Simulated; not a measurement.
# BW: the cost of one run

Method: DFT PBE, scalar-relativistic, plane waves, PAW.

1 further run of the same task is left out (it didn't finish).

### 1 Starting point

It takes space group Cmcm (No. 63, orthorhombic). The conventional cell has a = 3.162 Å, b = 8.482 Å, c = 3.095 Å, α = 90.00°, β = 90.00°, γ = 90.00°. B (site symmetry m2m) has 2 B at 1.86 Å and 7 W at 2.32 to 2.50 Å as nearest neighbours. W (site symmetry m2m) has 7 B at 2.32 to 2.50 Å as nearest neighbours.

As a file:

```xyz
4
Lattice="1.5809 -4.2411 0.0000 1.5809 4.2411 0.0000 0.0000 0.0000 3.0951" Properties=species:S:1:pos:R:3 pbc="T T T"
B     1.5809   -0.5176    0.7738
B     1.5809    0.5176    2.3213
W     1.5809   -3.0145    0.7738
W     1.5809    3.0145    2.3213
```

The structure comes from the Materials Project (structure only).

### 2 Functional and cell changed: LDA

The change: strain xx, yy, zz, yz, xz, xy = -3.5, -3.5, -3.5, +0.0, +0.0, +0.0 %.

Contents of input.yaml:

```yaml
crystal:
  lattice:
    - [1.5255111117, -4.0925069866, 0.0]
    - [1.5255111117, 4.0925069866, 0.0]
    - [0.0, 0.0, 2.9866732674]
  atoms:
    - { symbol: B, position: [0.56102184, 0.43897816, 0.25] }
    - { symbol: B, position: [0.43897816, 0.56102184, 0.75] }
    - { symbol: W, position: [0.85538523, 0.14461477, 0.25] }
    - { symbol: W, position: [0.14461477, 0.85538523, 0.75] }
basis:
  ecutwfc: 420
kpoints:
  mp_grid: { grid: [14, 14, 14] }
hamiltonian:
  xc: lda
scf:
  occupations: { method: gaussian, width: 0.1 }
output:
  forces: true
  stress: true
  eigenvalues: true
```

Launch:

```
$ dft run input.yaml --threads 1 --pin off --max-ram 1331MiB --backend cpu --events-out ev --progress --plain --runs-dir out
```

**Question.** How long does this run take on 1 thread of an x86-64 CPU, shared host, and how much memory does it need?

About 9.6 s, with a peak of 0.6 GiB.
